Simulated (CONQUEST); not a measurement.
Crystal: Tc.

```
CELL_PARAMETERS angstrom
2.75772 0.00000 0.00000
0.00000 2.75772 0.00000
0.00000 0.00000 3.90000
ATOMIC_POSITIONS crystal
Tc 0.00000 0.00000 0.00000
Tc 0.50000 0.50000 0.50000
```

This isn't the form of Tc at room conditions, which is hcp.

```yaml
Program: CONQUEST 1.3
Task: single point
Functional: PBE
Potentials_or_basis: PseudoDojo NC PBE, DZP, grid cutoff 120 Ha
k_mesh: 10 × 10 × 7
Occupations: fermi-dirac, width 0.05 eV
Spin: no spin polarisation
```

On this cell: pressure -0.5 GPa; largest force zero by symmetry; band gap on the k mesh none (metal or under the smearing width).

The same run follows on a disturbed copy (atoms of the box moved at random, drawn with an rms of 0.05 Å):

```xyz
2
Lattice="2.7577 0.0000 0.0000 0.0000 2.7577 0.0000 0.0000 0.0000 3.9000" Properties=species:S:1:pos:R:3 pbc="T T T"
Tc   -0.0383   -0.0003    0.0138
Tc    1.3748    1.4282    1.9397
```

What does the disturbed cell give?

The energy (extrapolated to zero smearing) moves by +4.0 meV/atom; pressure 0.0 GPa; largest force 0.285 eV/Å; band gap on the k mesh none (metal or under the smearing width).

Forces on the atoms (eV/Å):
```
Tc   0.112  0.164 -0.200
Tc  -0.113 -0.164  0.204
```

Caveats: the box holds several primitive cells, so bands are folded and the points are those of the box's own zone; the basis of atomic orbitals isn't converged, which shifts pressures, moduli and gaps; the run breaks the cell's symmetry a little (some runs).

Of two timed runs behind this (PBE single point), the shorter needed 2.4 min of wall time and the longer 2.6 min, on one thread of AMD EPYC 7R43 (Zen 3). Launch command: `Conquest`. The hosts were shared with other jobs.
